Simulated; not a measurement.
**Debugging a calculation of NaScO$_{2}$**

Someone meant to compute NaScO$_{2}$ with PBE, plane waves and PAW and wrote this input.

```yaml
crystal:
  lattice:
    - [1.5830007733, 0.9139459226, 5.42333]
    - [-1.5830007733, 0.9139459226, 5.42333]
    - [0.0, -1.8278918452, 5.42333]
  atoms:
    - { symbol: Na, position: [0.5, 0.5, 0.5] }
    - { symbol: Sc, position: [0.0, 0.0, 0.0] }
    - { symbol: O, position: [0.262, 0.262, 0.262] }
    - { symbol: O, position: [0.738, 0.738, 0.738] }
basis:
  ecutwfc: 420
kpoints:
  mp_grid: { grid: [9, 9, 9] }
hamiltonian:
  xc: pbe
scf:
  occupations: { method: gaussian, width: 0.02 }
output:
  forces: true
  stress: true
  eigenvalues: true
magnetization:
  spin_orbit: true
```

The program printed:

```text
Error: inconsistent input (magnetization.spin_orbit, magnetization.noncollinear): true requires noncollinear: true — spin–orbit coupling acts on 2-spinor wavefunctions; set both flags
```

Task: Why did this happen?

Result: The fault is spin-orbit coupling without non-collinear spin. The coupling acts on two-component spinors. The cure is the spin-orbit key removed, as no coupling was intended (to keep it, non-collinear spin must be switched on).

The change to the input:

```diff
-magnetization:
-  spin_orbit: true
```

Result of the mended run: a pressure of -0.68 GPa, a largest force of 0.829 eV/Å, a gap on the mesh of 3.81 eV.